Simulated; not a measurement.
ZrCl2: do energies and stresses tell the same story?

The calculation used DFT PBE+D3(BJ), scalar-relativistic, plane waves, PAW.

Plane waves to 420 eV, a k mesh through Γ of 9×9×9 on the computed 3-atom cell and Gaussian smearing (0.02 eV); no spin polarisation.

Relaxed cell: R3m, a = 3.375 Å, b = 3.375 Å, c = 19.300 Å, α = 90.00°, β = 90.00°, γ = 120.00°, 3 atoms in the primitive cell. Whether it is the stable form of this composition wasn't checked.

Energies at zero smearing and pressures from the stress tensor, at volumes with shape and atoms relaxed:
```csv
V (Å³/atom),E − E(first) (meV/atom),P (GPa)
18.612,0.00,7.24
19.247,-23.33,4.64
19.881,-37.54,2.61
20.516,-44.74,1.08
21.150,-46.77,0.00
21.785,-45.17,-0.75
22.419,-41.28,-1.19
23.266,-34.26,-1.43
```

**Question.** Check P = −dE/dV between neighbouring volumes, and get the bulk modulus from the pressures alone.

**Answer.** With 1 eV/Å³ = 160.2 GPa:
```
middle V (Å³/atom)  −ΔE/ΔV (GPa) mean P (GPa)
            18.930         5.890         5.939
            19.564         3.588         3.627
            20.199         1.819         1.847
            20.833         0.511         0.538
            21.468        -0.402        -0.378
            22.102        -0.984        -0.970
            22.843        -1.329        -1.309
```

The two differ by 0.05 GPa at most. The mean of two end pressures misses the average over a step by about ΔV² P″/12, up to 0.05 GPa here; with that taken off 0.01 GPa remains. Around V = 21.150 Å³/atom, the two neighbours give B = −V ΔP/ΔV = 21.150 × 1.83 / 1.269 = 30.5 GPa, against B0 = 29.3 GPa from the Birch–Murnaghan fit of the energies, which describes these points poorly (B0' = 11.7).

Wall time of the runs with 3 atoms in the input, where recorded: PBE+D3(BJ) fixed-volume relaxation (7 runs), 36 to 50 s each; PBE+D3(BJ) cell relaxation, 53 s; PBE+D3(BJ) single point, 60 s. They ran on one thread of Arm Neoverse V1. Launch command: `dft run input.yaml --threads 1 --pin off --max-ram 2560MiB --backend cpu --events-out ev --progress --plain --runs-dir out`. This isn't a like-for-like benchmark. The hosts were shared, and the program was a development build.
